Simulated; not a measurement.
A sound run on MnSe (F-43m), total moment held at 6.15 μB (DFT, PBE, all-electron LAPW, scalar-relativistic):

```yaml
crystal:
  lattice:
    - [0.0, 2.91, 2.91]
    - [2.91, 0.0, 2.91]
    - [2.91, 2.91, 0.0]
  atoms:
    - { symbol: Mn, position: [0.0, 0.0, 0.0], spin: 6.15 }
    - { symbol: Se, position: [0.25, 0.25, 0.25] }
magnetization:
  spin_polarized: true
  initial_magnetization: 6.15
  spin_locking: { lock_magnetization: hard }
kpoints:
  mp_grid: { grid: [11, 11, 11] }
scf:
  occupations: { method: fermi_dirac, width: 0.03 }
  lower_state_search: "off"
hamiltonian:
  xc: pbe
  pseudopotentials: { kind: all_electron, lapw: { basis_error: 0.0005 } }
output:
  forces: true
  stress: true
  eigenvalues: false
```

It converged in 10 iterations. Site moments (μB): Mn1 4.67, Se2 0.56. Cell moment 6.15 μB. Pressure 13.19 GPa.

The input is then changed, output keys apart:

```diff
-  mp_grid: { grid: [11, 11, 11] }
+  mp_grid: { grid: [14, 14, 14] }
+  mixing: { preconditioner: resta }
```

Problem. How does the run end?

Solution. Self-consistency was reached. Free energy -97651.1880 eV against -97651.1849 eV, cell moment 6.15 μB, pressure 13.19 GPa.
```
settings of this run that can trade accuracy for cost: output.eigenvalues: false. Do not mix this run's numbers with those of runs without the same settings; the input reference describes each key
LAPW: plane waves up to 9.004 Å⁻¹, error target 5.0e-4 eV per atom; small_component_spin mean_spin; Mn in spheres of 1.273 Å, 15 of its electrons in bands, Dirac shells []; Se in spheres of 1.247 Å, 24 of its electrons in bands, Dirac shells [] (how accurate: hamiltonian.pseudopotentials.lapw.basis_error, Limitations)
Engine: dft
Pseudopotentials: kind: all_electron
Pseudopotential: Mn, LAPW, valence charge 15, lapw/all_electron/scalar/gaussian/Mn, Koelling and Harmon's equation, gaussian nucleus
Pseudopotential: Se, LAPW, valence charge 24, lapw/all_electron/scalar/gaussian/Se, Koelling and Harmon's equation, gaussian nucleus
Functional definition: PBE
  parameter kappa = 0.804
  parameter beta = 0.06672455060314922
  exchange = pbe_x(kappa = kappa, mu = beta*pi^2/3)
  correlation = pbe_c(beta = beta)
Crystal: 2 atoms, lattice volume = 49.284 Å³
Basis set: ecut = 308.90203299934603 eV, 609 PW (Γ), exchange–correlation at level 2
Bands: 28, of which v1, the nominal top of the filled ones, is band 20 counted from 1 (19 counted from 0)
Symmetry: 24 space group operations
Space group: F-43m (ITA 216), of the structure as read, at distance tolerance 3.7e-5 Å
Magnetic group: BNS 216.74 (UNI 1576), of the structure as read, at distance tolerance 3.7e-5 Å
k-points: 104 of 2744 (time reversal used)
Non-local potential: Mn, projectors of the file, none
Non-local potential: Se, projectors of the file, none
Initial density: superposition of atomic densities (chi_scale 0.1, normalization cell, long waves kept (reshape's long-wave potential 0.00 eV rms))
Starting moments: Σ|m| = 6.15 μB on 1 of 2 sites
[...]
Entropy (-TS):   -0.018540 eV (-9.270 meV/atom)
Fermi energy:    8.671415 (↑ 11.730458, ↓ 5.612371) eV
--- Per-component energies (eV) ---
  E_band       = -1966.804579
  E_kinetic    = 99631.363717
  E_xc         = -3821.397146
  E_electrostatic = -193461.136051  (all electrons and nuclei)
  E_smearing   = -0.018540  (= −TS)
  E_closure    = 0.000000  (closes the sum)
  E_atoms      = -97640.908328  (free atoms, spherical and without spin; not in F)
  Σ components = -97651.188020   (vs F -97651.188020, Δ=0.00e0)
  Basis errors (estimates in eV, not in F): energy 2.6e-4 per atom: plane waves 2.4e-4 (1.4e-4 summed), levels above the bands 2.3e-89, relativity 3.0e-8, radial functions 2.1e-5, core shells 8.1e-9; eigenvalues (radial functions only) 5.3e-7; not estimated: angular momenta, meshes, grids; target (lapw.basis_error) 5.0e-4; muffin-tin radii Mn 1.273 Å, Se 1.247 Å
--- Forces (eV/Å), atoms counted from 1 ---
  atom   1  Mn    -0.00000000     0.00000000     0.00000000
  atom   2  Se     0.00000000     0.00000000     0.00000000
  max |Σ_I F_I| component: 1.39e-17 eV/Å
--- Stress (GPa, compression-positive) ---
       13.190195      -0.000000      -0.000000
       -0.000000      13.190195       0.000000
       -0.000000       0.000000      13.190195
  P = ⅓ Tr σ = 13.1902 GPa (131.902 kbar)
settings of this run that can trade accuracy for cost: output.eigenvalues: false. Do not mix this run's numbers with those of runs without the same settings; the input reference describes each key
```

Cost: of two timed runs behind this (inputs of 2 atoms), the shorter needed 70 s of wall time and the longer 1.8 min, on one thread of Arm Neoverse V1. Launch command: `dft run input.yaml --threads 1 --pin off --max-ram 3072MiB --backend cpu --events-out ev --progress --plain --runs-dir out`. The hosts were shared, and the program was a development build.
